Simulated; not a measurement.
Runs of the program on SrAs2Ru2. The structure is tetragonal, space group I4/mmm (No. 139). Conventional cell: a = 4.175 Å, b = 4.175 Å, c = 11.401 Å, α = 90.00°, β = 90.00°, γ = 90.00°. Ru (site symmetry -4m2) is surrounded by 4 As at 2.42 Å. Sr (site symmetry 4/mmm) is surrounded by 8 As at 3.37 Å and 8 Ru at 3.53 Å. As (site symmetry 4mm) has 4 Ru at 2.42 Å as nearest neighbours. The cell is a database's computed one.

```csv
level,gap on the mesh (eV),pressure (GPa),relaxed volume (Å³/atom),largest force (eV/Å)
PBE+D3(BJ),none,0.0,(a),-
RPBE+D4,-,0.0,19.20,0.01
PBEsol+D3(BJ),-,0.0,18.00,-
PBE+D4,-,0.0,19.23,0.01
RPBE+D3(BJ),-,0.0,(b),-
PBEsol+D4,none,0.0,18.49,-
```

Alike in all rows: task relaxation of cell and atoms; potentials or basis built-in PAW; no spin polarisation; cell relaxed; k mesh 9 × 9 × 9; cutoff (eV) 420; smearing fermi-dirac 0.05 eV.

Problem. Fill in the values left out.

Solution. (a) 18.93; (b) 15.72.

Caveats: the plane-wave basis is chosen anew once the cell has moved, so the energies of steps on either side of that aren't comparable; the PAW data sets come from PBE, with cores solved anew for the run's functional, which leaves a small shift of forces and pressure (some runs); pairwise dispersion overbinds metals, which lowers pressure and volume (some runs); the volume moved by over 15 % (some runs).

A k mesh can miss the band edges, and the runs leave out spin-orbit coupling on As, Ru, Sr.

A gap of «none» marks a metal or a gap under the smearing width.

Wall times with 5 atoms in the input: RPBE+D4 cell relaxation, 42 s; PBE+D4 cell relaxation, 42 s; PBEsol+D3(BJ) cell relaxation, 50 s; PBEsol+D4 cell relaxation, 60 s; RPBE+D3(BJ) cell relaxation, 62 s; PBE+D3(BJ) cell relaxation, 65 s. They ran on 2 threads of Intel Xeon Platinum 8259CL (Skylake/Cascade Lake). This isn't a like-for-like benchmark. The hosts were shared, and the program was a development build.
